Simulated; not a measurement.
Here is a calculation.

The input input.yaml:

```yaml
crystal:
  lattice:
    - [-2.4772904627, 2.4772904627, 3.6556712422]
    - [2.4772904627, -2.4772904627, 3.6556712422]
    - [2.4772904627, 2.4772904627, -3.6556712422]
  atoms:
    - { symbol: Si, position: [0.75, 0.25, 0.5] }
    - { symbol: Si, position: [0.0, 0.0, 0.0] }
    - { symbol: O, position: [0.875, 0.02821387, 0.65321387] }
    - { symbol: O, position: [0.77821387, 0.125, 0.15321387] }
    - { symbol: O, position: [0.97178613, 0.625, 0.84678613] }
    - { symbol: O, position: [0.375, 0.22178613, 0.34678613] }
hamiltonian:
  xc: r2scan
  pseudopotentials: { kind: paw }
kpoints:
  mp_grid: { grid: [8, 8, 8] }
scf:
  occupations: { method: fermi_dirac, width: 0.05 }
output:
  forces: true
  stress: true
  eigenvalues: true
relax:
  f_tol: 0.01
  max_steps: 40
  cell: { stress_tol: 0.05 }
```

Potentials or basis: built-in PAW.

Command:

```console
$ dft run input.yaml --threads 2 --pin off --max-ram 5632MiB --backend cpu --events-out ev --progress --plain --runs-dir out
```

(1) Estimate the band gap on the k mesh.

Results:

(1) 6.55 eV, direct.

Caveat: the plane-wave basis is chosen anew once the cell has moved, so the energies of steps on either side of that aren't comparable.

Run time: a run of the r2SCAN cell relaxation behind this (6 atoms in its input) took 42 s (wall time) on 2 threads of Arm Neoverse V1, with a peak memory of 0.62 GiB. The host was shared with other jobs. The program was a development build.
